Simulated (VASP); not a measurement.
# Mg2SnO4 (Imma) in VASP: further runs

One crystal, Mg2SnO4, is run at these levels: PBE; tasks: relaxation of cell and atoms, single point.

Everything below comes from runs of VASP 6.6.1. Logs are shortened: lines on timing, memory, paths and dates and some standing lists are left out, and cuts for length are marked.

## 1. The crystal as given

Symmetry: Imma, No. 74, orthorhombic system. Conventional cell: a = 6.044 Å, b = 6.223 Å, c = 8.605 Å, α = 90.00°, β = 90.00°, γ = 90.00°. Around Mg (site symmetry mm2) lie 4 O at 1.99 to 2.02 Å. Mg (site symmetry 2/m) has 6 O at 2.09 to 2.12 Å as nearest neighbours. Sn (site symmetry 2/m) is surrounded by 6 O at 2.03 to 2.10 Å. O (site symmetry m) is surrounded by 2 Mg at 2.02 to 2.12 Å and 2 Sn at 2.10 Å. O (site symmetry m) is surrounded by 3 Mg at 1.99 to 2.09 Å and 1 Sn at 2.03 Å.

The cell comes from a database or a generator and needn't be the stable form of this composition.

## 2. Relaxation of cell and atoms, PBE

File INCAR:

```
  PREC = Accurate
  ENCUT = 600
  EDIFF = 1E-7
  ISMEAR = 0
  SIGMA = 0.1
  LREAL = F
  LASPH = T
  NELM = 100
  ALGO = Normal
  ISIF = 3
  LWAVE = F
  LCHARG = F
  GGA = PE
  IBRION = 2
  NSW = 90
  EDIFFG = -0.04
```

File KPOINTS:

```
Automatic mesh
0
Gamma
  4 4 4
```

File POSCAR:

```
Mg2SnO4
1.0
   -3.0220427500      3.1113777200      4.3022694600
    3.0220427500     -3.1113777200      4.3022694600
    3.0220427500      3.1113777200     -4.3022694600
Mg Sn O
4 2 8
Direct
    0.1118140500      0.8618140200      0.2500000000
    0.8881859800      0.1381859500      0.7500000000
    0.5000000000      0.0000000000      0.0000000000
    0.5000000000      0.5000000000      0.5000000000
    0.0000000000      0.5000000000      0.5000000000
    0.5000000000      0.5000000000      0.0000000000
    0.7465578300      0.2628092200      0.0162513900
    0.7457083500      0.2640749200      0.4816334200
    0.7465578300      0.7303064500      0.4837486100
    0.2824415300      0.2640749200      0.0183665900
    0.7175584400      0.7359250800      0.9816334200
    0.2542916500      0.7359250800      0.5183665800
    0.2534421700      0.2696935500      0.5162513900
    0.2534421700      0.7371907800      0.9837486100
```

Potentials or basis: VASP PAW PBE potentials, release 64 (Mg, Sn_d, O).

Launch:

```bash
cat potpaw_PBE.64/Mg/POTCAR potpaw_PBE.64/Sn_d/POTCAR potpaw_PBE.64/O/POTCAR > POTCAR
mpirun -np 1 vasp_std > vasp.out
```

OUTCAR:

```text
PREC = Accurate
   ENCUT = 600
   EDIFF = 1E-7
   ISMEAR = 0
   LREAL = F
   LASPH = T
   NELM = 100
   ISIF = 3
   GGA = PE
   IBRION = 2
   NSW = 90
   EDIFFG = -0.04

 ion  position               nearest neighbor table
   1  0.112  0.862  0.250-  12 1.99  11 1.99  14 2.02  13 2.02   5 3.48   6 3.48   2 3.58   2 3.58
                             4 3.59   3 3.59   4 3.59   3 3.59   6 3.60   5 3.60   6 3.60   5 3.60
   2  0.888  0.138  0.750-  10 1.99   8 1.99   9 2.02   7 2.02   6 3.48   5 3.48   1 3.58   1 3.58
                             3 3.59   4 3.59   3 3.59   4 3.59   5 3.60   6 3.60   5 3.60   6 3.60
   3  0.500  0.000  0.000-  11 2.09  10 2.09   8 2.09  12 2.09   7 2.12  14 2.12   4 3.02   4 3.02
                             6 3.05   6 3.05   5 3.05   5 3.05   2 3.59   1 3.59   2 3.59   1 3.59
   4  0.500  0.500  0.500-  10 2.09  11 2.09   8 2.09  12 2.09   9 2.12  13 2.12   3 3.02   3 3.02
                             6 3.05   6 3.05   5 3.05   5 3.05   1 3.59   2 3.59   1 3.59   2 3.59
   5  0.000  0.500  0.500-   8 2.03  12 2.03   7 2.10  14 2.10  13 2.10   9 2.10   3 3.05   4 3.05
                             4 3.05   3 3.05   6 3.11   6 3.11   1 3.48   2 3.48   2 3.60   1 3.60
   6  0.500  0.500  0.000-  11 2.03  10 2.03   9 2.10  13 2.10   7 2.10  14 2.10   3 3.05   4 3.05
                             4 3.05   3 3.05   5 3.11   5 3.11   2 3.48   1 3.48   1 3.60   2 3.60
   7  0.747  0.263  0.016-   2 2.02   5 2.10   6 2.10   3 2.12
   8  0.746  0.264  0.482-   2 1.99   5 2.03   3 2.09   4 2.09
   9  0.747  0.730  0.484-   2 2.02   6 2.10   5 2.10   4 2.12
  10  0.282  0.264  0.018-   2 1.99   6 2.03   3 2.09   4 2.09
  11  0.718  0.736  0.982-   1 1.99   6 2.03   3 2.09   4 2.09
  12  0.254  0.736  0.518-   1 1.99   5 2.03   3 2.09   4 2.09
  13  0.253  0.270  0.516-   1 2.02   6 2.10   5 2.10   4 2.12
  14  0.253  0.737  0.984-   1 2.02   5 2.10   6 2.10   3 2.12

  LATTYP: Found a body centered orthorhombic cell.
 ALAT       =     6.0440855000
 B/A-ratio  =     1.0295611205
 C/A-ratio  =     1.4236295830

  Lattice vectors:

 A1 = (  -3.0220427500,   3.1113777200,   4.3022694600)
 A2 = (   3.0220427500,  -3.1113777200,   4.3022694600)
 A3 = (   3.0220427500,   3.1113777200,  -4.3022694600)

Analysis of symmetry for initial positions (statically):
=====================================================================
 Subroutine PRICEL returns:
 Original cell was already a primitive cell.

 Routine SETGRP: Setting up the symmetry group for a
 body centered orthorhombic supercell.

 Subroutine GETGRP returns: Found  8 space group operations
 (whereof  4 operations were pure point group operations)
 out of a pool of  8 trial point group operations.

The static configuration has the point symmetry C_2h.
 The point group associated with its full space group is D_2h.

Analysis of symmetry for dynamics (positions and initial velocities):
=====================================================================
 Subroutine PRICEL returns:
 Original cell was already a primitive cell.

 Routine SETGRP: Setting up the symmetry group for a
 body centered orthorhombic supercell.

 Subroutine GETGRP returns: Found  8 space group operations
 (whereof  4 operations were pure point group operations)
 out of a pool of  8 trial point group operations.

The dynamic configuration has the point symmetry C_2h.
 The point group associated with its full space group is D_2h.

 Subroutine INISYM returns: Found  8 space group operations
 (whereof  4 operations are pure point group operations),
 and found     1 'primitive' translations

----------------------------------------------------------------------------------------

                                     Primitive cell

  volume of cell :     161.8121

  direct lattice vectors                    reciprocal lattice vectors
    -3.022042750  3.111377720  4.302269460     0.000000000  0.160700514  0.116217732
     3.022042750 -3.111377720  4.302269460     0.165451002  0.000000000  0.116217732
     3.022042750  3.111377720 -4.302269460     0.165451002  0.160700514  0.000000000

  length of vectors
     6.109250053  6.109250053  6.109250053     0.198320994  0.202189503  0.230648410

  position of ions in fractional coordinates (direct lattice)
     0.111814050  0.861814020  0.250000000
     0.888185980  0.138185950  0.750000000
     0.500000000  0.000000000  1.000000000
     0.500000000  0.500000000  0.500000000
     0.000000000  0.500000000  0.500000000
     0.500000000  0.500000000  0.000000000
     0.746557830  0.262809220  0.016251390
     0.745708350  0.264074920  0.481633420
     0.746557830  0.730306450  0.483748610
     0.282441530  0.264074920  0.018366590
     0.717558440  0.735925080  0.981633420
     0.254291650  0.735925080  0.518366580
     0.253442170  0.269693550  0.516251390
     0.253442170  0.737190780  0.983748610

  ion indices of the primitive-cell ions
   primitive index   ion index
                 1           1
                 2           2
                 3           3
                 4           4
                 5           5
                 6           6
                 7           7
                 8           8
                 9           9
                10          10
                11          11
                12          12
                13          13
                14          14

----------------------------------------------------------------------------------------

 KPOINTS: Automatic mesh

Automatic generation of k-mesh.
 Grid dimensions read from file:
 generate k-points for:    4    4    4

 Generating k-lattice:

  Cartesian coordinates                     Fractional coordinates (reciprocal lattice)
     0.000000000  0.040175129  0.029054433     0.250000000  0.000000000 -0.000000000
     0.041362750  0.000000000  0.029054433     0.000000000  0.250000000  0.000000000
     0.041362750  0.040175129  0.000000000    -0.000000000  0.000000000  0.250000000

  Length of vectors
     0.049580248  0.050547376  0.057662103

  Shift w.r.t. Gamma in fractional coordinates (k-lattice)
     0.000000000  0.000000000  0.000000000

 Subroutine IBZKPT returns following result:
 ===========================================

 Found     18 irreducible k-points:

 Following reciprocal coordinates:
            Coordinates               Weight
  0.000000  0.000000  0.000000      1.000000
  0.250000  0.000000 -0.000000      4.000000
  0.500000  0.000000 -0.000000      2.000000
  0.000000  0.250000  0.000000      4.000000
  0.250000  0.250000  0.000000      8.000000
  0.500000  0.250000  0.000000      8.000000
[... 10 lines left out ...]
 -0.250000 -0.250000  0.250000      2.000000
  0.500000  0.500000  0.500000      1.000000
   k-points           NKPTS =     18   k-points in BZ     NKDIM =     18   number of bands    NBANDS=     50
   number of dos      NEDOS =    301   number of ions     NIONS =     14
   total plane-waves  NPLWV = 125000
   dimension x,y,z NGX =    50 NGY =   50 NGZ =   50
   dimension x,y,z NGXF=   100 NGYF=  100 NGZF=  100
   ions per type =               4   2   8
   NGX,Y,Z   is equivalent  to a cutoff of  13.61, 13.61, 13.61 a.u.
   NGXF,Y,Z  is equivalent  to a cutoff of  27.21, 27.21, 27.21 a.u.
 SYSTEM =  unknown system
   PREC   = accura    normal or accurate (medium, high low for compatibility)
   ISTART =      0    job   : 0-new  1-cont  2-samecut
   ICHARG =      2    charge: 1-file 2-atom 10-const
   ISPIN  =      1    spin polarized calculation?
   LNONCOLLINEAR =      F non collinear calculations
   LSORBIT =      F    spin-orbit coupling
   LASPH  =      T    aspherical Exc in radial PAW
   ENCUT  =  600.0 eV  44.10 Ry    6.64 a.u.  12.20 12.20 12.20*2*pi/ulx,y,z
   NELM   =    100;   NELMIN=  2; NELMDL= -5     # of ELM steps
   EDIFF  = 0.1E-06   stopping-criterion for ELM
   LREAL  =      F    real-space projection
   EDIFFG = -.4E-01   stopping-criterion for IOM
   NSW    =     90    number of steps for IOM
   IBRION =      2    ionic relax: 0-MD 1-quasi-New 2-CG
   NFREE  =      1    steps in history (QN), initial steepest desc. (CG)
   ISIF   =      3    stress and relaxation
   ISYM   =      2    0-nonsym 1-usesym 2-fastsym
   POTIM  = 0.5000    time-step for ionic-motion
   TEBEG  =    0.0;   TEEND  =   0.0 temperature during run
   PSTRESS=    0.0 pullay stress
   NELECT =      84.0000    total number of electrons
   NUPDOWN=      -1.0000    fix difference up-down
   EMIN   =  10.00;   EMAX   =-10.00  energy-range for DOS
   EFERMI =   0.00;   METHOD = LEGACY
   ISMEAR =     0;   SIGMA  =   0.10  broadening in eV -4-tet -1-fermi 0-gaus
   EFERMI_NEDOS =   21; number of points for ismear=-14 and -15
   IALGO  =     38    algorithm
   IMIX   =      4    mixing-type and parameters
     AMIX     =   0.40;   BMIX     =  1.00
     AMIX_MAG =   1.60;   BMIX_MAG =  1.00
  volume/ion in A,a.u.               =      11.56        78.00
  Fermi-wavevector in a.u.,A,eV,Ry     =   1.315722  2.486355 23.553393  1.731126
  Thomas-Fermi vector in A             =   2.445885
   LORBIT       =      0    0 simple, 1 ext, 2 COOP (PROOUT), +10 PAW based schemes
   GGA     = PE    functional components
   LHFCALC =     F    Hartree Fock is set to
   AEXX    =    0.0000 exact exchange contribution
   IVDW    =     0    specifies the selected vdW correction
   LEPSILON=     F    determine dielectric tensor
   LRPA    =     F    only Hartree local field effects (RPA)
 conjugate gradient relaxation of ions
 non-spin polarized calculation
 Gauss-broadening in eV      SIGMA  =   0.10
  energy-cutoff  :      600.00
  volume of cell :      161.81
 maximum number of plane-waves:      5422
 NGX is ok and might be reduce to    50
   NGX = 25   NGY = 25   NGZ = 25

--------------------------------------- Ionic step        1  -------------------------------------------

 number of electron      83.9999997 magnetization

 Free energy of the ion-electron system (eV)
  ---------------------------------------------------
  ext. energy  EPLUGINS =         0.00000000
  ---------------------------------------------------
  free energy    TOTEN  =       -85.19859082 eV

  energy without entropy =      -85.19859082  energy(sigma->0) =      -85.19859082

------------------------ aborting loop because EDIFF is reached ----------------------------------------

  FORCE on cell =-STRESS in cart. coord.  units (eV):
  Direction    XX          YY          ZZ          XY          YZ          ZX
  --------------------------------------------------------------------------------------
  -------------------------------------------------------------------------------------
  Total        4.9277556      5.4984720      5.2289049      0.0000000      0.0000000      0.0000000
  in kB       48.7920201     54.4429516     51.7738406      0.0000000      0.0000000      0.0000000
  external PRESSURE =      51.6696041 kB  Pullay stress =       0.0000000 kB
[... 177 lines left out ...]
  energy  without entropy=      -85.2834375195  energy(sigma->0) =      -85.28343752

--------------------------------------- Ionic step        5  -------------------------------------------

 number of electron      83.9999992 magnetization

 Free energy of the ion-electron system (eV)
  ---------------------------------------------------
  ext. energy  EPLUGINS =         0.00000000
  ---------------------------------------------------
  free energy    TOTEN  =       -85.28519725 eV

  energy without entropy =      -85.28519725  energy(sigma->0) =      -85.28519725

 E-fermi :   3.7384     XC(G=0): -10.3898

 val. band max:        3.2012054719   @ k =   0.0000   0.0000   0.0000
 cond. band min:       5.7607796708   @ k =   0.0000   0.0000   0.0000
 fundamental gap:      2.5595741989
 Fermi energy:         3.7384405675

 k-point     1 :       0.0000    0.0000    0.0000
  band No.  band energies     occupation
      1     -17.0795      2.00000
      2     -16.9317      2.00000
      3     -16.6324      2.00000
      4     -16.4604      2.00000
      5     -16.3910      2.00000
      6     -16.3227      2.00000
[... 984 lines left out ...]
  FREE ENERGIE OF THE ION-ELECTRON SYSTEM (eV)
  ---------------------------------------------------
  free  energy   TOTEN  =       -85.2851972469 eV

  energy  without entropy=      -85.2851972469  energy(sigma->0) =      -85.28519725

 reached required accuracy - stopping structural energy minimisation
```

It took 9.5 min on 1 thread of Intel Xeon 6975P-C (Granite Rapids), shared host; peak memory 0.45 GiB.

What came out:

| Quantity | Value |
| --- | --- |
| Free energy | -85.2852 eV |
| Relaxed volume | 11.91 Å³/atom |
| Relaxed cell | a = 6.169 Å, b = 6.169 Å, c = 6.169 Å, α = 120.65°, β = 118.70°, γ = 90.57° |
| Space group after relaxing (to 0.05 Å) | Imma (No. 74) |
| Energy gained by relaxing | 6.2 meV/atom |
| Ionic steps | 5 |
| Pressure after relaxing | 0.1 GPa |
| Largest force after relaxing | 0.012 eV/Å |
| Band gap on the k mesh | 2.56 eV, direct |

Forces in eV/Å, atoms in the order of the input:
```
Mg   0.000  0.000  0.005
Mg   0.000  0.000 -0.005
Mg   0.000  0.000  0.000
Mg   0.000  0.000  0.000
Sn   0.000  0.000  0.000
Sn   0.000  0.000  0.000
O    0.006  0.000 -0.010
O    0.000 -0.001  0.004
O   -0.006  0.000 -0.010
O    0.000  0.001  0.004
O    0.000 -0.001 -0.004
O    0.000  0.001 -0.004
O    0.006  0.000  0.010
O   -0.006  0.000  0.010
```

Stress tensor (GPa, compression positive):
```
0.17 0.00 0.00
0.00 0.02 0.00
0.00 0.00 0.12
```

Step by step:
```tsv
step	energy change (eV)	largest force (eV/Å)	pressure (GPa)	volume (Å³)
1	0.0000	0.3702	5.17	161.81
2	-0.0253	0.3684	-3.65	170.70
3	-0.0849	0.0940	0.13	166.54
4	-0.0848	0.0873	0.22	166.44
5	-0.0866	0.0115	0.10	166.75
```

Final structure:
```xyz
14
Lattice="-3.0540 3.1449 4.3404 3.0540 -3.1449 4.3404 3.0540 3.1449 -4.3404" Properties=species:S:1:pos:R:3 pbc="T T T"
Mg    3.0540   -1.5724    3.1417
Mg    0.0000    4.7173    1.1987
Mg   -1.5270    1.5724    2.1702
Mg    1.5270    1.5724    2.1702
Sn    3.0540    0.0000    0.0000
Sn    0.0000    0.0000    4.3404
O    -1.4359    1.5724    4.3088
O     0.0000    3.0283    2.2888
O     1.4359    1.5724    4.3088
O     0.0000    0.1166    2.2888
O     3.0540    3.0283    2.0516
O     3.0540    0.1166    2.0516
O     1.6181    1.5724    0.0316
O     4.4899    1.5724    0.0316
```

Levels at points of the mesh, in eV from the valence-band top:
| k point | band 40 | band 41 | band 42 | band 43 | band 44 | band 45 |
| --- | --- | --- | --- | --- | --- | --- |
| (0.00, 0.00, 0.00) | -0.15 | -0.05 | 0.00 | 2.56 | 4.86 | 6.49 |
| (0.50, 0.00, 0.00) | -0.30 | -0.03 | -0.01 | 4.89 | 5.07 | 6.98 |
| (0.00, 0.50, 0.00) | -0.42 | -0.31 | -0.27 | 4.44 | 5.83 | 5.87 |
| (0.50, 0.50, 0.00) | -0.49 | -0.32 | -0.32 | 5.27 | 5.27 | 7.74 |
| (0.50, 0.50, 0.50) | -0.48 | -0.07 | -0.04 | 4.90 | 6.18 | 6.99 |

Caveat: spin-orbit coupling is left out, which moves the levels of the heavy elements.

## 3. Single point, PBE

File INCAR:

```
PREC     = Accurate       # precision mode
ENCUT    = 520            # plane-wave cutoff, eV
EDIFF    = 1E-6           # SCF threshold, eV
ISMEAR   = 0              # smearing method
SIGMA    = 0.1            # smearing width, eV
LREAL    = F              # projectors in reciprocal space
LASPH    = T              # aspherical terms in the spheres
NELM     = 60             # most SCF steps
ALGO     = Normal         # electronic algorithm
ISIF     = 2              # what is computed and relaxed
LWAVE    = F              # write WAVECAR
LCHARG   = F              # write CHGCAR
GGA      = PE             # functional
NBANDS   = 55             # bands
```

KPOINTS is that of step 2.

POSCAR is that of step 2.

Potentials or basis: VASP PAW PBE potentials, release 64 (Mg, Sn_d, O).

Launch:

```bash
cat potpaw_PBE.64/Mg/POTCAR potpaw_PBE.64/Sn_d/POTCAR potpaw_PBE.64/O/POTCAR > POTCAR
mpirun -np 1 vasp_std > vasp.out
```

Run time: 1.9 min. Hardware: 1 thread of Intel Xeon 6975P-C (Granite Rapids), shared host; peak memory 0.39 GiB.

It converged, with:

```
Free energy            : -85.1765 eV
Pressure               : 5.4 GPa
Largest force          : 0.370 eV/Å
Band gap on the k mesh : 2.81 eV, direct
```

Forces on the atoms (eV/Å):
```
Mg   0.000  0.000  0.045
Mg   0.000  0.000 -0.045
Mg   0.000  0.000  0.000
Mg   0.000  0.000  0.000
Sn   0.000  0.000  0.000
Sn   0.000  0.000  0.000
O   -0.370  0.000  0.007
O    0.000  0.008 -0.280
O    0.370  0.000  0.007
O    0.000 -0.008 -0.280
O    0.000  0.008  0.280
O    0.000 -0.008  0.280
O   -0.370  0.000 -0.007
O    0.370  0.000 -0.007
```

Stress tensor (GPa, compression positive):
```
5.08 0.00 0.00
0.00 5.64 0.00
0.00 0.00 5.38
```

Levels at points of the mesh, in eV from the valence-band top:
```csv
k point,band 40,band 41,band 42,band 43,band 44,band 45
"(0.00, 0.00, 0.00)",-0.12,-0.06,0.00,2.81,5.18,6.67
"(0.50, 0.00, 0.00)",-0.29,-0.04,0.00,5.24,5.41,7.23
"(0.00, 0.50, 0.00)",-0.43,-0.30,-0.27,4.76,6.02,6.28
"(0.50, 0.50, 0.00)",-0.49,-0.32,-0.32,5.63,5.63,7.97
"(0.50, 0.50, 0.50)",-0.49,-0.07,-0.03,5.25,6.60,7.22
```

Caveat: spin-orbit coupling is left out, which moves the levels of the heavy elements.

(Continued in part 2 of 3.)
